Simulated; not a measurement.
Cu3N:

```xyz
4
Lattice="3.8070 0.0000 0.0000 0.0000 3.8070 0.0000 0.0000 0.0000 3.8070" Properties=species:S:1:pos:R:3 pbc="T T T"
Cu    0.0000    0.0000    1.9035
Cu    0.0000    1.9035    0.0000
Cu    1.9035    0.0000    0.0000
N     0.0000    0.0000    0.0000
```

```yaml
Program: an electronic-structure code
Task: relaxation of cell and atoms
Functional: PBEsol
Dispersion: D3(BJ)
Potentials_or_basis: built-in PAW
Cutoff: "420 eV (not typed: the program's choice for these potentials)"
k_mesh: 7 × 7 × 7
Occupations: fermi-dirac, width 0.05 eV
Spin: no spin polarisation
```

At the start: volume 13.79 Å³/atom.

**Question.** Where does the relaxation end?

**Answer.** It ends after 7 steps and the volume is 12.96 Å³/atom (-6.0 %); space group Pm-3m (No. 221, to 0.05 Å).

Step by step:
| step | energy change (eV) | largest force (eV/Å) | volume (Å³) |
| --- | --- | --- | --- |
| 1 | 0.0000 | 0.0000 | 55.18 |
| 2 | -0.0611 | 0.0000 | 53.68 |
| 3 | -0.0909 | 0.0000 | 51.66 |
| 4 | -0.0910 | 0.0000 | 51.87 |
| 5 | -0.0867 | 0.0000 | 51.87 |
| 6 | -0.0867 | 0.0000 | 51.84 |
| 7 | -0.0867 | 0.0000 | 51.84 |

Final structure:
```yaml
crystal:
  lattice:
    - [3.72879, 0.00000, 0.00000]
    - [0.00000, 3.72879, 0.00000]
    - [0.00000, 0.00000, 3.72879]
  atoms:
    - { symbol: Cu, position: [0.00000, 0.00000, 0.50000] }
    - { symbol: Cu, position: [0.00000, 0.50000, 0.00000] }
    - { symbol: Cu, position: [0.50000, 0.00000, 0.00000] }
    - { symbol: N, position: [0.00000, 0.00000, 0.00000] }
```

Caveat: the plane-wave basis is chosen anew once the cell has moved, so the energies of steps on either side of that aren't comparable; the PAW data sets come from PBE, with cores solved anew for the run's functional, which leaves a small shift of forces and pressure.

Time and hardware: the PBEsol+D3(BJ) cell relaxation behind this (4 atoms in its input) took 35 s (wall time) on 2 threads of Intel Xeon at 2.5 GHz (Skylake/Cascade Lake), with a peak memory of 0.38 GiB. The command was `dft run input.yaml --threads 2 --pin off --max-ram 5632MiB --backend cpu --events-out ev --progress --plain --runs-dir out`. The host was shared, and the program was a development build.
